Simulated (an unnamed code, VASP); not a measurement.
# ScAl3 in VASP and in the unnamed code

```
CELL_PARAMETERS angstrom
4.08781 0.00000 0.00000
0.00000 4.08781 0.00000
0.00000 0.00000 4.08781
ATOMIC_POSITIONS crystal
Sc 0.00000 0.00000 0.00000
Al 0.50000 0.00000 0.50000
Al 0.00000 0.50000 0.50000
Al 0.50000 0.50000 0.00000
```

The cell is a database's computed one.

Alike in both runs: task relaxation of cell and atoms; functional RPBE; k mesh 6 × 6 × 6; occupations fermi-dirac, width 0.1 eV; no spin polarisation.

|  | VASP | unnamed code |
| --- | --- | --- |
| version | VASP 6.6.1 | unnamed code |
| potentials or method | VASP PAW PBE potentials, release 64 (Sc_sv, Al) | plane waves, PAW |
| plane-wave cutoff (eV) | 600 | 558 |
| valence electrons in the cell | 20 | 20 |

```tsv
	VASP	unnamed code	unnamed code less VASP
relaxed volume (Å³/atom)	17.72	17.73	+0.010
relaxed cell length with the largest relative difference (Å)	4.138	4.139	+0.0008
energy change over the relaxation (meV/atom)	-6	-6	-0.1
```

Caveats: the PAW data sets were made with another functional, which shifts forces and pressure a little (VASP).
